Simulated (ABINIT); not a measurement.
Crystal: Ta2C.

```
Ta C
1.0
     3.10590    0.00000    0.00000
    -1.55295    2.68979    0.00000
     0.00000    0.00000    4.94640
Ta C
2 1
Direct
  0.66667 0.33333 0.74799
  0.33333 0.66667 0.25201
  0.00000 0.00000 0.00000
```

Base run:

| Item | Value |
| --- | --- |
| Program | ABINIT 10.8.3 (patched build) |
| Functional | AM05 |
| Potentials or basis | JTH PAW PBE v2.0 |
| Cutoff | 626 eV |
| k mesh | 10 × 10 × 6 |
| Occupations | fermi-dirac, width 0.05 eV |
| Spin | no spin polarisation |

Its results: band gap on the k mesh none (metal or under the smearing width); pressure -4.5 GPa; largest force 0.043 eV/Å.

**Question.** After a change of settings the same cell gave: band gap on the k mesh none (metal or under the smearing width); pressure -2.1 GPa; largest force 0.088 eV/Å. Which change was it?
A. functional from AM05 to WC
B. functional from AM05 to PBE
C. functional from AM05 to revPBE
D. functional from AM05 to RPBE

**Answer.** A.

Caveats: the PAW data sets were made with another functional, which shifts forces and pressure a little.

Cost: 11 timed runs behind this (inputs of 3 atoms) needed 85 s to 5.1 min of wall time each (median 95 s), on one thread of Arm Neoverse V1. For example: WC single point, 89 s; revPBE single point, 90 s; RPBE single point, 95 s; AM05 single point, 97 s. Each time covers all that its run computed. The hosts were shared with other jobs.
